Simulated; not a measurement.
# CaF2 (Fluorite) (Fm-3m): notebook, part 2 of 2

The steps go on from the part before.

**4. Relaxation of cell and atoms, PBEsol+D4**

input.yaml reads:

```yaml
crystal:
  lattice:
    - [0.0, 2.731, 2.731]
    - [2.731, 0.0, 2.731]
    - [2.731, 2.731, 0.0]
  atoms:
    - { symbol: Ca, position: [0.0, 0.0, 0.0] }
    - { symbol: F, position: [0.75, 0.75, 0.75] }
    - { symbol: F, position: [0.25, 0.25, 0.25] }
hamiltonian:
  xc: pbesol
  pseudopotentials: { kind: paw }
  dispersion: d4
kpoints:
  mp_grid: { grid: [8, 8, 8] }
scf:
  occupations: { method: fermi_dirac, width: 0.05 }
output:
  forces: true
  stress: true
  eigenvalues: true
  write_density: true
  write_potential: true
  elf: true
  volumetric_format: npy
relax:
  f_tol: 0.01
  max_steps: 40
  cell: { stress_tol: 0.05 }
```

Potentials or basis: built-in PAW.

Command:

```
> dft run input.yaml --threads 2 --pin off --max-ram 5632MiB --backend cpu --events-out ev --progress --plain --runs-dir out
```

The program printed:

```text
Warning: RAYON_NUM_THREADS=2 ignored (pool sized by the plan → 2); use --threads N
Engine: dft, x86_64-unknown-linux-gnu
Pseudopotentials: kind: paw
Pseudopotential: Ca, paw, valence charge 10, recommended cutoff 420 eV (normal), Ca.paw
Pseudopotential: F, paw, valence charge 7, recommended cutoff 420 eV (normal), F.paw
Functional definition: PBEsol
  exchange = pbesol_x
  correlation = pbesol_c
Crystal: 3 atoms, lattice volume = 40.738 Å³
Basis set: ecut = 420 eV, 821 PW (Γ), exchange–correlation on 54×54×54 points (8 copies of the dense FFT grid, shifted against one another)
Bands: 16, of which v1, the nominal top of the filled ones, is band 12 counted from 1 (11 counted from 0)
Symmetry: 48 space group operations
Space group: Fm-3m (ITA 225), of the structure as read, at distance tolerance 3.4e-5 Å
k-points: 29 of 512
Non-local potential: Ca, projectors of the file, l = 0: 3, l = 1: 2, l = 2: 2
Non-local potential: F, projectors of the file, l = 0: 2, l = 1: 2, l = 2: 1
PAW form: soft (Blöchl's): semilocal exchange-correlation on the pseudo side does not see the compensation charge
PAW frozen core: Ca, regenerated for the run's functional, and the local potential with it (the file was generated under x = pbe(κ = 0.804, μ = 0.2195149727645171), c = pbe(β = 0.06672455060314922))
PAW frozen core: F, regenerated for the run's functional, and the local potential with it (the file was generated under x = pbe(κ = 0.804, μ = 0.2195149727645171), c = pbe(β = 0.06672455060314922))
PAW one-centre angular grid: Ca, 110 points (default); XC on 64 Gauss nodes
PAW one-centre angular grid: F, 110 points (default); XC on 64 Gauss nodes
Initial density: superposition of atomic densities (neutral atoms: chi_scale 0, normalization atom), corrected by the library's trained network
Initial wavefunctions: pseudopotential atomic-orbital guess
Functional: x = pbesol(κ = 0.804, μ = 0.12345679012345678), c = pbesol(β = 0.046)
SCF iter   1: F=—  HF=-3401.073898 eV  |F-HF|=—  |Δ(HF+E_count)|=         —  Δρ=1.36e-2  dr2=4.71e-2  ethr=1.77e-3  ⟨swp⟩=6.8  Hψ=2851  notcnv=0
preconditioner: auto → none  [insulator: Δε(μ)=6.947 eV  Ē_g=18.213 eV  σ=0.050 eV  W_gap=1.00  n_scr=14 (ndim 8)  ℏωp=27.3 eV  f_vac=0.118  D(μ)=0.00/eV (n_scr^D=0)  ε∞_Penn≈3.2]
SCF iter   2: F=—  HF=-3401.061151 eV  |F-HF|=—  |Δ(HF+E_count)|=   1.27e-2  Δρ=5.96e-3  dr2=7.90e-3  ethr=1.96e-4  ⟨swp⟩=2.0  Hψ=1128  notcnv=0
SCF iter   3: F=—  HF=-3401.058753 eV  |F-HF|=—  |Δ(HF+E_count)|=   2.40e-3  Δρ=7.64e-4  dr2=1.64e-4  ethr=3.29e-5  ⟨swp⟩=2.0  Hψ=788  notcnv=0
SCF iter   4: F=—  HF=-3401.058775 eV  |F-HF|=—  |Δ(HF+E_count)|=   2.16e-5  Δρ=2.64e-4  dr2=8.19e-6  ethr=6.83e-7  ⟨swp⟩=2.8  Hψ=806  notcnv=0
SCF iter   5: F=—  HF=-3401.058635 eV  |F-HF|=—  |Δ(HF+E_count)|=   1.40e-4  Δρ=4.21e-5  dr2=5.32e-7  ethr=3.41e-8  ⟨swp⟩=2.0  Hψ=725  notcnv=0
SCF iter   6: F=-3401.058635 eV  HF=-3401.058635 eV  |F-HF|=2.24e-9  |Δ(HF+E_count)|=   4.21e-8  Δρ=5.52e-6  dr2=7.44e-9  ethr=4.17e-10  ⟨swp⟩=8.8  Hψ=3355  notcnv=0
SCF 1 converged in 6 iterations: F = -3401.058635 eV  dr2 = 7.44e-9
[... 57 lines left out ...]
SCF converged after 5 iterations
Free energy (F): -3401.069255 eV
Harris-Foulkes:  -3401.069255 eV  (|F-HF|=2.41e-11)
Internal energy: -3401.069255 eV  (E = F + TS)
E sigma→0 (E₀):  -3401.069255 eV
Fermi energy:    7.235341 eV
--- Per-component energies (eV) ---
  E_band       = -180.018416
  E_kinetic    = 692.976602
  E_local      = -1759.799505  (includes V_loc(G=0)·N_el)
  E_nonlocal   = 211.993840
  E_hartree    = 623.529969
  E_xc         = -294.887059
  E_vxc        = -375.545073  (∫ρ·V_xc dr)
  E_paw        = -1224.318086  (= ΣΔE_a)
  E_vpaw       = -196.708212  (= ΣTr[D̂ρ^β])
  E_aug_tail   = 0.004048  (compensation charges beyond the density's cutoff)
  E_ewald      = -1650.590149
  E_disp       = -0.182594  (pairwise vdW)
  E_core_change = 0.203680  (= ΣΔE_core)
  E_smearing   = -0.000000  (= −TS)
  E_closure    = -0.000000  (closes the sum)
  Σ components = -3401.069255   (vs F -3401.069255, Δ=0.00e0)
--- Forces (eV/Å), atoms counted from 1 ---
  atom   1  Ca     0.00000000    -0.00000000    -0.00000000
  atom   2  F     -0.00000000    -0.00000000    -0.00000000
  atom   3  F      0.00000000     0.00000000     0.00000000
  max |Σ_I F_I| component: 3.47e-18 eV/Å
--- Stress (GPa, compression-positive) ---
       -0.012524      -0.000000      -0.000000
       -0.000000      -0.012524       0.000000
       -0.000000       0.000000      -0.012524
  P = ⅓ Tr σ = -0.0125 GPa (-0.125 kbar)
--- Band table (eV; the first three rows and the last of 29) ---
  k-point 0: bands = ["-32.1486", "-16.3758", "-15.5402", "-13.1749", "-13.1749", "-13.1749", "1.2795", "1.2795", "1.2795", "3.2559", "3.2559", "3.2559", "10.8159", "12.7661", "12.7661", "14.9959"]
  k-point 1: bands = ["-32.1426", "-16.4199", "-15.5840", "-13.1823", "-13.1823", "-13.1010", "1.3540", "1.3540", "1.4178", "3.0639", "3.1799", "3.1799", "11.2254", "12.8031", "12.8031", "14.8353"]
  k-point 2: bands = ["-32.1280", "-16.4953", "-15.7249", "-13.1999", "-13.1999", "-12.9137", "1.5500", "1.5500", "1.7480", "2.6635", "2.9882", "2.9882", "12.1424", "12.8903", "12.8903", "14.5761"]
  k-point 28: bands = ["-32.0936", "-16.3672", "-16.3672", "-13.3023", "-12.8111", "-12.8111", "1.1468", "1.2857", "2.4304", "2.4304", "3.2206", "3.4225", "11.9730", "13.4006", "13.6096", "13.6096"]
--- Relaxed structure (4 steps of the walk, 4 accepted, 2 SCFs on fresh bases) ---
  F+E_penalty+E_count = -3401.06925506 eV   max|allowed force component| = 3.855e-17 eV/Å   (the final SCF, on the basis selected at the relaxed cell)
  cell:  # Å, volume = 39.4773 Å³
    - [-2.165533113980625e-34, 2.702541926406662, 2.702541926406662]
    - [2.702541926406662, 2.547686016447796e-34, 2.702541926406662]
    - [2.702541926406662, 2.702541926406662, 3.6941447238493025e-34]
  atoms:
    - { symbol: Ca, position: [1.772208741774307e-35, -3.60869448454561e-35, -9.82519872382647e-36] }
    - { symbol: F, position: [0.7500000000000001, 0.7500000000000001, 0.7500000000000001] }
    - { symbol: F, position: [0.25000000000000006, 0.25000000000000006, 0.25000000000000006] }
```

rho_z.tsv:

```text
# z_ang	rho[e/angstrom^3]
# format = dft-planar-average/11
# lattice	-0.000000000	2.702541926	2.702541926
# lattice	2.702541926	0.000000000	2.702541926
# lattice	2.702541926	2.702541926	0.000000000
# sites	3
# site	20	-0.000000000	0.000000000	-0.000000000
# site	9	4.053812890	4.053812890	4.053812890
# site	9	1.351270963	1.351270963	1.351270963
0.000000	7.843703e-1
0.141554	7.776571e-1
0.283109	7.648410e-1
0.424663	7.640002e-1
0.566218	7.872669e-1
0.707772	8.225881e-1
[... 19 lines left out ...]
3.538862	7.648410e-1
3.680417	7.776571e-1
```

Run time: 3.8 s. Hardware: 2 threads of Intel Xeon 6975P-C (Granite Rapids), shared host; peak memory 0.37 GiB.

What came out:

| Item | Value |
| --- | --- |
| Free energy | -3401.0693 eV |
| Relaxed volume | 13.16 Å³/atom |
| Relaxed cell | a = 3.822 Å, b = 3.822 Å, c = 3.822 Å, α = 60.00°, β = 60.00°, γ = 60.00° |
| Space group after relaxing (to 0.05 Å) | Fm-3m (No. 225) |
| Energy gained by relaxing | 3.5 meV/atom |
| Ionic steps | 6 |
| Pressure after relaxing | 0.0 GPa |
| Band gap on the k mesh | 7.30 eV, indirect (least direct gap 7.56 eV) |

Step by step:
```tsv
step	energy change (eV)	largest force (eV/Å)	volume (Å³)
1	0.0000	0.0000	40.74
2	-0.0136	0.0000	39.70
3	-0.0143	0.0000	39.56
4	-0.0106	0.0000	39.56
5	-0.0110	0.0000	39.48
6	-0.0106	0.0000	39.48
```

Final structure:
```xyz
3
Lattice="0.0000 2.7025 2.7025 2.7025 0.0000 2.7025 2.7025 2.7025 0.0000" Properties=species:S:1:pos:R:3 pbc="T T T"
Ca    0.0000    0.0000    0.0000
F     4.0538    4.0538    4.0538
F     1.3513    1.3513    1.3513
```

Caveat: the plane-wave basis is chosen anew once the cell has moved, so the energies of steps on either side of that aren't comparable; the pressure holds a Pulay correction of +0.6 GPa for the finite cutoff; the PAW data sets come from PBE, with cores solved anew for the run's functional, which leaves a small shift of forces and pressure. PBEsol gaps usually lie below the measured ones, often by a third to a half.

**5. Overview**

| level | gap on the mesh (eV) | pressure (GPa) | relaxed volume (Å³/atom) |
| --- | --- | --- | --- |
| PBE+D4 | 7.23 | 0.0 | 13.73 |
| PBEsol+D3(BJ) | 7.37 | 0.0 | 13.00 |
| PBEsol+D4 | 7.30 | 0.0 | 13.16 |

Alike in all rows: task relaxation of cell and atoms; potentials or basis built-in PAW; no spin polarisation; cell relaxed; k mesh 8 × 8 × 8; cutoff (eV) 420; smearing fermi-dirac 0.05 eV.

Caveats: the plane-wave basis is chosen anew once the cell has moved, so the energies of steps on either side of that aren't comparable; the PAW data sets come from PBE, with cores solved anew for the run's functional, which leaves a small shift of forces and pressure (some runs).

Absolute energies hang on the potentials; compare differences alone.
